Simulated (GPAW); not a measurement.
# ZrO2 (Fm-3m) in GPAW: further runs, part 3 of 3

GPAW 26.7.0. The steps go on from the part before.

### 4 Optical spectrum by the Bethe-Salpeter equation, LDA+U

File run.py:

```python
import numpy as np
import spglib
from ase import Atoms
from ase.dft.bandgap import bandgap
from ase.io import read, write
from gpaw import GPAW, PW
from gpaw.response.bse import BSE

atoms = read('ZrO2.cif')
cell, positions, numbers = spglib.find_primitive(
    (atoms.cell[:], atoms.get_scaled_positions(), atoms.numbers), symprec=1e-4)
atoms = Atoms(numbers, cell=cell, scaled_positions=positions, pbc=True)

calc = GPAW(mode=PW(600),
            xc='LDA',
            kpts={'size': (7, 7, 7), 'gamma': True},
            occupations={'name': 'fermi-dirac', 'width': 0.001},
            setups={'Zr': ':d,1.0'},
            nbands=24,
            convergence={'density': 1e-06},
            maxiter=150,
            txt='gpaw.txt')
atoms.calc = calc
energy = atoms.get_potential_energy()
calc.write('gs.gpw')
write('result.traj', atoms)
print(f'Energy: {energy:.6f} eV')
print('Fermi level:', round(calc.get_fermi_level(), 4), 'eV')
print(f'Gap: {bandgap(calc)[0]:.4f} eV, direct: {bandgap(calc, direct=True)[0]:.4f} eV')

dense = calc.fixed_density(kpts={'size': (6, 6, 6), 'gamma': True},
                           nbands=78, convergence={'bands': 72, 'eigenstates': 1e-7},
                           update_fermi_level=True, txt='dense.txt')
dense.write('dense.gpw', mode='all')
gap = bandgap(dense, direct=True)[0]
print(f'Direct gap on the dense mesh: {gap:.4f} eV')

bse = BSE('dense.gpw',
          ecut=30,
          valence_bands=range(9, 12),
          conduction_bands=range(12, 14),
          nbands=72,
          mode='BSE',
          integrate_gamma='sphere',
          direction=0,
          txt='bse.txt',
          eshift=1.74)
bse.get_dielectric_function(w_w=np.linspace(0, 15, 301), eta=0.1, filename='bse.csv', write_eig='eig.dat')
_, energies, weights = np.loadtxt('eig.dat', unpack=True)
bright = energies[weights > 1e-3 * weights.max()]
print(f'Lowest exciton {energies.min():.4f} eV, lowest bright one {bright.min():.4f} eV')
```

ZrO2.cif is that of step 3.

Potentials or basis: the program's PAW data sets (release 1.2.1) made for this functional, pw.

Started as:

```bash
OMP_NUM_THREADS=1 python run.py
```

gpaw.txt:

```text
__  _  _
 | _ |_)|_||  |
 |__||  | ||/\| - 26.7.0

Input parameters:
  mode=PW(ecut=600.0),
  convergence={'density': 1e-06},
  kpts=MonkhorstPack(size=(7, 7, 7), gamma=True),
  maxiter=150,
  nbands=24,
  occupations=Occupations(name='fermi-dirac', width=0.001),
  setups={'Zr': ':d,1.0'},
  xc=XC(name='LDA')

Diagonalizing LCAO Hamiltonian
Converting LCAO to pw mode

                   O

           O

       Zr

Atoms  # Å, Bohr magnetons
|   | symbol |        x |        y |        z |    initial magnetic moments |
|---|--------|----------|----------|----------|-----------------------------|
| 0 |     Zr | 0.000000 | 0.000000 | 0.000000 | ( 0.0000,  0.0000,  0.0000) |
| 1 |      O | 3.817609 | 3.817609 | 3.817609 | ( 0.0000,  0.0000,  0.0000) |
| 2 |      O | 1.272536 | 1.272536 | 1.272536 | ( 0.0000,  0.0000,  0.0000) |

Unit cell  # Å
| periodic |        x |        y |        z |  lengths |    angles |
|----------|----------|----------|----------|----------|-----------|
|      yes | 0.000000 | 2.545073 | 2.545073 | 3.599276 | 60.000000 |
|      yes | 2.545073 | 0.000000 | 2.545073 | 3.599276 | 60.000000 |
|      yes | 2.545073 | 2.545073 | 0.000000 | 3.599276 | 60.000000 |

Number of symmetries: 48
Symmetry operations  # r_c * U_cc + t_c -> r_c
|    | kind |            matrix            |
|----|------|------------------------------|
|  0 |  σ   |  1, 0, 0,  1, 0,-1,  1,-1, 0 |
|  1 |  C2  |  1, 0, 0,  1,-1, 0,  1, 0,-1 |
|  2 |  E   |  1, 0, 0,  0, 1, 0,  0, 0, 1 |
|  3 |  σ   |  1, 0, 0,  0, 0, 1,  0, 1, 0 |
|  4 |  C4  |  1, 0,-1,  1, 0, 0,  1,-1, 0 |
|  5 |  S6  |  1, 0,-1,  1,-1, 0,  1, 0, 0 |
|  6 |  σ   |  1, 0,-1,  0, 1,-1,  0, 0,-1 |
|  7 |  C3  |  1, 0,-1,  0, 0,-1,  0, 1,-1 |
|  8 |  S6  |  1,-1, 0,  1, 0, 0,  1, 0,-1 |
|  9 |  C4  |  1,-1, 0,  1, 0,-1,  1, 0, 0 |
| 10 |  C3  |  1,-1, 0,  0,-1, 1,  0,-1, 0 |
| 11 |  σ   |  1,-1, 0,  0,-1, 0,  0,-1, 1 |
| 12 |  σ   |  0, 1, 0,  1, 0, 0,  0, 0, 1 |
| 13 |  C4  |  0, 1, 0,  0, 1,-1, -1, 1, 0 |
| 14 |  C3  |  0, 1, 0,  0, 0, 1,  1, 0, 0 |
| 15 |  S6  |  0, 1, 0, -1, 1, 0,  0, 1,-1 |
| 16 |  C2  |  0, 1,-1,  1, 0,-1,  0, 0,-1 |
| 17 |  σ   |  0, 1,-1,  0, 1, 0, -1, 1, 0 |
| 18 |  S4  |  0, 1,-1,  0, 0,-1,  1, 0,-1 |
| 19 |  C4  |  0, 1,-1, -1, 1, 0,  0, 1, 0 |
| 20 |  C3  |  0, 0, 1,  1, 0, 0,  0, 1, 0 |
| 21 |  σ   |  0, 0, 1,  0, 1, 0,  1, 0, 0 |
| 22 |  S6  |  0, 0, 1,  0,-1, 1, -1, 0, 1 |
| 23 |  C4  |  0, 0, 1, -1, 0, 1,  0,-1, 1 |
| 24 |  S4  |  0, 0,-1,  1, 0,-1,  0, 1,-1 |
| 25 |  C3  |  0, 0,-1,  0, 1,-1,  1, 0,-1 |
| 26 |  C2  |  0, 0,-1,  0,-1, 0, -1, 0, 0 |
| 27 |  S6  |  0, 0,-1, -1, 0, 0,  0,-1, 0 |
| 28 |  S4  |  0,-1, 1,  1,-1, 0,  0,-1, 0 |
| 29 |  C4  |  0,-1, 1,  0, 0, 1, -1, 0, 1 |
| 30 |  C2  |  0,-1, 1,  0,-1, 0,  1,-1, 0 |
| 31 |  σ   |  0,-1, 1, -1, 0, 1,  0, 0, 1 |
| 32 |  C3  |  0,-1, 0,  1,-1, 0,  0,-1, 1 |
| 33 |  S6  |  0,-1, 0,  0, 0,-1, -1, 0, 0 |
| 34 |  S4  |  0,-1, 0,  0,-1, 1,  1,-1, 0 |
| 35 |  C2  |  0,-1, 0, -1, 0, 0,  0, 0,-1 |
| 36 |  C2  | -1, 1, 0,  0, 1, 0,  0, 1,-1 |
| 37 |  S6  | -1, 1, 0,  0, 1,-1,  0, 1, 0 |
| 38 |  S4  | -1, 1, 0, -1, 0, 1, -1, 0, 0 |
| 39 |  C3  | -1, 1, 0, -1, 0, 0, -1, 0, 1 |
| 40 |  S6  | -1, 0, 1,  0, 0, 1,  0,-1, 1 |
| 41 |  C2  | -1, 0, 1,  0,-1, 1,  0, 0, 1 |
| 42 |  C3  | -1, 0, 1, -1, 1, 0, -1, 0, 0 |
| 43 |  S4  | -1, 0, 1, -1, 0, 0, -1, 1, 0 |
| 44 |  C2  | -1, 0, 0,  0, 0,-1,  0,-1, 0 |
| 45 |  i   | -1, 0, 0,  0,-1, 0,  0, 0,-1 |
| 46 |  σ   | -1, 0, 0, -1, 1, 0, -1, 0, 1 |
| 47 |  C2  | -1, 0, 0, -1, 0, 1, -1, 1, 0 |

BZ-sampling:
  Number of BZ points: 343
  Number of IBZ points: 20

  Monkhorst-Pack size: [7, 7, 7]
  Monkhorst-Pack shift: [0, 0, 0]

K-points  # in reciprocal-cell coordinates
|     |                                coordinates |     weight |
|-----|--------------------------------------------|------------|
|   0 | (  0.00000000,   0.00000000,   0.00000000) | 0.00291545 |
|   1 | (  0.14285714,   0.14285714,   0.00000000) | 0.01749271 |
|   2 | (  0.14285714,   0.14285714,   0.14285714) | 0.02332362 |
|   3 | (  0.28571429,   0.14285714,   0.14285714) | 0.03498542 |
|   4 | (  0.28571429,   0.28571429,   0.00000000) | 0.01749271 |
|   5 | (  0.28571429,   0.28571429,   0.14285714) | 0.06997085 |
|   6 | (  0.28571429,   0.28571429,   0.28571429) | 0.02332362 |
|   7 | (  0.42857143,  -0.28571429,  -0.28571429) | 0.03498542 |
|   8 | (  0.42857143,   0.28571429,  -0.42857143) | 0.13994169 |
|   9 | (  0.42857143,   0.28571429,  -0.28571429) | 0.06997085 |
| ... |                                            |            |
|  19 | (  0.42857143,   0.42857143,   0.42857143) | 0.02332362 |

Plane wave coefficients: 1117
Cutoff: 600.0 eV

Spin-components: 1 (collinear spins)
Bands:           24
Projectors:      16
Spin-degeneracy: 2
Datatype:        complex128

Parallelization:
  kpt:    1
  domain: 1
  band:   1

Density:
  Valence electrons: 24.0
  Components: 1
  Grid points: [21 21 21]
  Charge: 0.0  # |e|

Potential:
  Grid points: [21 21 21]

species:
  Zr:
    name:    Zirconium
    Z:       40.0
    valence: 12
    core:    28
    charge:  0.0  # [|e|]
    Hubbard: {U: 1.0,  # eV
              l: 2,
              scale: True}
    compensation charges:
      type: gauss
      rc: 0.40  # [Å]
      lmax: 2
    cutoffs:
      filter: 2.39  # [Å]
      core: 1.59  # [Å]
    projectors
    | kind |    occ | energy [eV] | rcut [Å] |
    |------|--------|-------------|----------|
    |   4s |  2.000 |     -54.491 |    1.323 |
    |   5s |  2.000 |      -4.587 |    1.323 |
    |   4p |  6.000 |     -32.510 |    1.334 |
    |   5p |  0.000 |      -1.548 |    1.334 |
    |   4d |  2.000 |      -3.736 |    1.244 |
    |    d |        |      23.475 |    1.244 |

    Using partial waves for Zr as LCAO basis

  O:
    name:    Oxygen
    Z:       8.0
    valence: 6
    core:    2
    charge:  0.0  # [|e|]
    compensation charges:
      type: gauss
      rc: 0.21  # [Å]
      lmax: 2
    cutoffs:
      filter: 1.17  # [Å]
      core: 0.83  # [Å]
    projectors
    | kind |    occ | energy [eV] | rcut [Å] |
    |------|--------|-------------|----------|
    |   2s |  2.000 |     -23.752 |    0.688 |
    |   2p |  4.000 |      -9.195 |    0.598 |
    |    s |        |       3.459 |    0.688 |
    |    p |        |      18.016 |    0.598 |
    |    d |        |       0.000 |    0.619 |

    Using partial waves for O as LCAO basis

Reference energy: -101842.378832  # eV

eigensolver:
  PPCG
  Converge bands: occupied
  niter=2

density mixing:
  MSR1-Mixer
  Pratt-step length: 0.05
  Maximum mixing coefficient: 0.75
  Old densities: 10
  SVD Regularization: 0.005
  Good broyden scale: 1.0
  Trust region scale: 1.0
  Backstep threshold: 4.0
  History deletion threshold: 6.0
  Fourier metric: weight=20.0, sigma=0.015

occupation numbers:
  Fermi-Dirac:
    width: 0.0010  # eV

poisson solver:
  ecut: 4800.0  # eV

xc functional:
  name: None

convergence criteria:
- Maximum integral of absolute [dens]ity change: 1e-06 electrons / valence electron
- Maximum [total energy] change in last 3 cyles: 0.0005 eV / valence electron
- Maximum integral of absolute [eigenst]ate change: 4e-08 eV^2 / valence electron
maximum number of iterations: 150

SCF iterations
|iter     | |      energy | eigst |  dens |
|---------|-|-------------|-------|-------|
|iter:   1| |  -34.237990 | -0.01 |       |
|iter:   2| |  -33.071432 | -1.70 | -0.80 |
|iter:   3| |  -30.062703 | -0.87 | -0.86 |
|iter:   4| |  -30.026091 | -2.62 | -1.46 |
|iter:   5| |  -30.017499 | -3.24 | -1.72 |
|iter:   6| |  -30.016815c| -4.44 | -2.73 |
|iter:   7| |  -30.016826c| -6.17 | -3.35 |
|iter:   8| |  -30.016827c| -7.21 | -3.76 |
|iter:   9| |  -30.016827c| -8.32c| -4.64 |
|iter:  10| |  -30.016827c| -9.48c| -5.63 |
|iter:  11| |  -30.016827c|-10.02c| -6.28c|

Converged in 11 steps
Energy contributions relative to reference atoms: (reference = -101842.378832)

Energy contributions:
  Kinetic:          17.180040
  Coulomb:         -21.683285
  Zero:              0.437428
  External:          0.000000
  Xc:              -25.951010
  Entropy:          -0.000000
  Spinorbit:         0.000000
  ----------------------------
  Free energy:     -30.016827
  Extrapolated:    -30.016827

dipole moment: (-18.664380, -18.664380, -18.664380)  # |e|*Ang

Fermi level: 8.578
Eigenvalues  # (at kpt = [0.000, 0.000, 0.000])
| band index |      eig [eV] | occ [0-2] |
|------------|---------------|-----------|
|          0 |       -40.260 |     2.000 |
|        ... |               |           |
|          4 |       -10.074 |     2.000 |
|          5 |        -7.383 |     2.000 |
|          6 |         2.643 |     2.000 |
|          7 |         2.643 |     2.000 |
|          8 |         2.643 |     2.000 |
|          9 |         7.340 |     2.000 |
[... 8 lines left out ...]
|         18 |        21.851 |     0.000 |
|         19 |        21.851 |     0.000 |
|        ... |               |           |
|         23 |        31.629 |     0.000 |

Gap: 3.648 eV
Transition (v -> c):
  (s=0, k=15, n=11, [0.43, 0.43, -0.14]) -> (s=0, k=0, n=12, [0.00, 0.00, 0.00])
Direct/indirect transitions are different
Direct gap: 4.094 eV
Transition at: (s=0, k=0, n=11, [0.00, 0.00, 0.00])
# Writing to gs.gpw (mode='')
```

Results:

```
Free energy                              : -30.0168 eV
Band gap on the k mesh, mean-field level : 3.65 eV, indirect (least direct gap 4.09 eV)
Exciton binding energy                   : 0.38 eV
```

Lowest exciton energies (eV): 5.20, 5.20, 5.26, 5.45, 5.45, 5.45, 5.46, 5.46

Caveat: the band lists can cut through equal levels, which moves peak heights; the k mesh is coarse; on so coarse a mesh excitons come out too strongly bound; on this mesh the treatment of q = 0 moves the result by about a tenth of an eV; the long-wavelength limit can be off by several per cent where d states take part; response on these states lacks terms of the Hamiltonian; the static dielectric constant lacks the antiresonant part and is too small; spectra need much finer meshes, so this one isn't converged. A k mesh can miss the band edges.

### 5 Optical spectrum, LDA+U

File run.py:

```python
import spglib
from ase import Atoms
from ase.dft.bandgap import bandgap
from ase.io import read, write
from gpaw import GPAW, PW
from gpaw.response.df import DielectricFunction

atoms = read('ZrO2.cif')
cell, positions, numbers = spglib.find_primitive(
    (atoms.cell[:], atoms.get_scaled_positions(), atoms.numbers), symprec=1e-4)
atoms = Atoms(numbers, cell=cell, scaled_positions=positions, pbc=True)

calc = GPAW(mode=PW(600),
            xc='LDA',
            kpts={'size': (7, 7, 7), 'gamma': True},
            occupations={'name': 'fermi-dirac', 'width': 0.05},
            setups={'Zr': ':d,1.0'},
            nbands=24,
            convergence={'density': 1e-06},
            maxiter=60,
            txt='gpaw.txt')
atoms.calc = calc
energy = atoms.get_potential_energy()
calc.write('gs.gpw')
write('result.traj', atoms)
print(f'Energy: {energy:.6f} eV')
print('Fermi level:', round(calc.get_fermi_level(), 4), 'eV')
print(f'Gap: {bandgap(calc)[0]:.4f} eV, direct: {bandgap(calc, direct=True)[0]:.4f} eV')

dense = calc.fixed_density(kpts={'size': (4, 4, 4), 'gamma': True},
                           nbands=27, convergence={'bands': 21, 'eigenstates': 1e-7},
                           update_fermi_level=True, txt='dense.txt')
dense.write('dense.gpw', mode='all')

df = DielectricFunction('dense.gpw', frequencies={'type': 'nonlinear', 'domega0': 0.1, 'omega2': 5},
                        eta=0.05, ecut=50, nbands=21, eshift=1.74, intraband=False, txt='df.txt')
for direction in ['x']:
    df.get_dielectric_function(xc='Bootstrap', direction=direction, filename=f'df_{direction}.csv')
    e0, e = df.get_macroscopic_dielectric_constant(xc='Bootstrap', direction=direction)
    print(f'{direction}: static eps {e0:.4f} without, {e:.4f} with local fields')
```

ZrO2.cif is that of step 4.

Potentials or basis: the program's PAW data sets (release 1.2.1) made for this functional, pw.

Started as:

```bash
OMP_NUM_THREADS=1 python run.py
```

gpaw.txt:

```text
__  _  _
 | _ |_)|_||  |
 |__||  | ||/\| - 26.7.0

Input parameters:
  mode=PW(ecut=600.0),
  convergence={'density': 1e-06},
  kpts=MonkhorstPack(size=(7, 7, 7), gamma=True),
  maxiter=60,
  nbands=24,
  occupations=Occupations(name='fermi-dirac', width=0.05),
  setups={'Zr': ':d,1.0'},
  xc=XC(name='LDA')

Diagonalizing LCAO Hamiltonian
Converting LCAO to pw mode

                   O

           O

       Zr

Atoms  # Å, Bohr magnetons
|   | symbol |        x |        y |        z |    initial magnetic moments |
|---|--------|----------|----------|----------|-----------------------------|
| 0 |     Zr | 0.000000 | 0.000000 | 0.000000 | ( 0.0000,  0.0000,  0.0000) |
[... 199 lines left out ...]
|---------|-|-------------|-------|-------|
|iter:   1| |  -34.237990 | -0.01 |       |
|iter:   2| |  -33.071432 | -1.70 | -0.80 |
|iter:   3| |  -30.062703 | -0.87 | -0.86 |
|iter:   4| |  -30.026091 | -2.62 | -1.46 |
|iter:   5| |  -30.017499 | -3.24 | -1.72 |
|iter:   6| |  -30.016815c| -4.44 | -2.73 |
|iter:   7| |  -30.016826c| -6.17 | -3.35 |
|iter:   8| |  -30.016827c| -7.21 | -3.76 |
|iter:   9| |  -30.016827c| -8.32c| -4.64 |
|iter:  10| |  -30.016827c| -9.48c| -5.63 |
|iter:  11| |  -30.016827c|-10.02c| -6.28c|

Converged in 11 steps
Energy contributions relative to reference atoms: (reference = -101842.378832)

Energy contributions:
  Kinetic:          17.180040
  Coulomb:         -21.683285
  Zero:              0.437428
  External:          0.000000
  Xc:              -25.951010
  Entropy:          -0.000000
  Spinorbit:         0.000000
  ----------------------------
  Free energy:     -30.016827
  Extrapolated:    -30.016827

dipole moment: (-18.664380, -18.664380, -18.664380)  # |e|*Ang

Fermi level: 8.878
Eigenvalues  # (at kpt = [0.000, 0.000, 0.000])
| band index |      eig [eV] | occ [0-2] |
|------------|---------------|-----------|
|          0 |       -40.260 |     2.000 |
|        ... |               |           |
|          4 |       -10.074 |     2.000 |
|          5 |        -7.383 |     2.000 |
|          6 |         2.643 |     2.000 |
|          7 |         2.643 |     2.000 |
|          8 |         2.643 |     2.000 |
|          9 |         7.340 |     2.000 |
[... 8 lines left out ...]
|         18 |        21.851 |     0.000 |
|         19 |        21.851 |     0.000 |
|        ... |               |           |
|         23 |        31.629 |     0.000 |

Gap: 3.648 eV
Transition (v -> c):
  (s=0, k=15, n=11, [0.43, 0.43, -0.14]) -> (s=0, k=0, n=12, [0.00, 0.00, 0.00])
Direct/indirect transitions are different
Direct gap: 4.094 eV
Transition at: (s=0, k=0, n=11, [0.00, 0.00, 0.00])
# Writing to gs.gpw (mode='')
```

stdout:

```text
Energy: -30.016827 eV
Fermi level: 8.8777 eV
Gap: 3.6477 eV, direct: 4.0940 eV
x: static eps 4.4202 without, 5.1301 with local fields
```

df.txt:

```text
NonLinearFrequencyDescriptor(from 0.000 to 70.202 eV, 104 points)
NonLinearFrequencyDescriptor(from 0.000 to 70.202 eV, 104 points)

Calculating chi0 body with:
    Ground state adapter containing:
    Number of spins: 1
    Number of kpoints: 64
    Number of irreducible kpoints: 8
    Number of completely occupied states: 12
[... 42 lines left out ...]
Finished calculating chi0

Calculating Bootstrap kernel
0 alpha = (-0.06736520981521915+4.14747516437853e-19j)
1 alpha = (-0.054982960095473155+3.1178849350257694e-19j)
2 alpha = (-0.05736021826002531+3.3720576335099936e-19j)
3 alpha = (-0.056907514175165604+3.313162986812903e-19j)
Self consistent fxc finished in 3 iterations !
Calculating Bootstrap kernel
0 alpha = (-0.06736520981521915+4.14747516437853e-19j)
1 alpha = (-0.054982960095473155+3.1178849350257694e-19j)
2 alpha = (-0.05736021826002531+3.3720576335099936e-19j)
3 alpha = (-0.056907514175165604+3.313162986812903e-19j)
Self consistent fxc finished in 3 iterations !
```

These settings aren't checked as converged: the numbers below hold their error.

What came out:

| Quantity | Value |
| --- | --- |
| Free energy | -30.0168 eV |
| Band gap on the k mesh | 3.65 eV, indirect (least direct gap 4.09 eV) |

Caveat: the k mesh is coarse (spacing up to 0.53 Å⁻¹), so the values aren't converged; the long-wavelength limit can be off by several per cent where d states take part; response on these states lacks terms of the Hamiltonian; spectra need much finer meshes, so this one isn't converged; independent-particle spectra lack excitons.
